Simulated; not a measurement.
## InTe: the change of pressure with volume per atom

All results are calculated. Periodic Kohn-Sham DFT of a crystal at fixed atoms; pressure and stress are positive in compression; the energy is the free energy less that of spherical unpolarised free atoms; site moments are those in the method's own spheres, positive along +z.

Cell of the first row (space group Pm-3m, No. 221):
```
cell vectors (Å)
   3.5363     0.0000     0.0000
   0.0000     3.5363     0.0000
   0.0000     0.0000     3.5363
atoms (fractions of the cell vectors)
In  0.00000  0.00000  0.00000
Te  0.50000  0.50000  0.50000
```

Settings of every row: method frozen-core PAW; functional LDA; relativity scalar; k mesh 10x10x10; filling fermi-dirac; smearing width 0.05 eV; wave cutoff 420 eV; paw set soft_2.

Atom start moment: 0 on all atoms.

Limits: PAW files made with PBE; no spin-orbit coupling on heavy atoms.

| row | volume per atom (Å³) | pressure (GPa) |
| --- | --- | --- |
| 1 | 22.112 | 14.32 |
| 2 | 22.582 | 12.064 |
| 3 | 23.052 | 10.034 |
| 4 | 23.288 | 9.091 |
| 5 | 23.523 | 8.19 |
| 6 | 23.758 | 7.328 |
| 7 | 23.993 | 6.508 |
| 8 | 24.464 | ? |
| 9 | 24.934 | 3.658 |

Question: what pressure should row 8 give?

Worked fit of pressure. Take u = (V_r/V)^(2/3) − 1 with V_r = 23.405 Å³ an atom, which is twice the finite (Eulerian) strain; such expansions in the strain, on which the Birch-Murnaghan equation of state is built, carry the rest volume and the bulk modulus. The shown rows have u = 0.03861, 0.02415, 0.01018, 0.00335, -0.00335, -0.00993, -0.01641, -0.04131. Least squares give pressure = 8.6305 + 134.322 × u + 336.46 × u² GPa; a straight line predicts inner rows, each left out in turn, worse (root mean square 0.16 against 0.0076 GPa). The rows lie off it by 0.002, -0.007, 0.001, 0.007, 0.006, -0.002, -0.009, 0.002 (root mean square 0.0053 GPa). The withheld row has u = -0.02907, so the fit gives 8.6305 + 134.322 × (-0.02907) + 336.46 × (-0.02907)² = 5.010 GPa.

The calculation gave 4.997 GPa. The fit lies 0.013 GPa (0.12 % of the column's range) above it; its largest miss of a shown row is 0.009 GPa.

Timing: 9 timed runs behind this (inputs of 2 atoms) needed 4.5 to 14 s of wall time each (median 5 s), on one thread of Arm Neoverse V2. Launch command: `dft run input.yaml --threads 1 --pin off --max-ram 3072MiB --backend cpu --events-out ev --progress --plain --runs-dir out`. The hosts were shared, so the times are rough. The program was a development build.
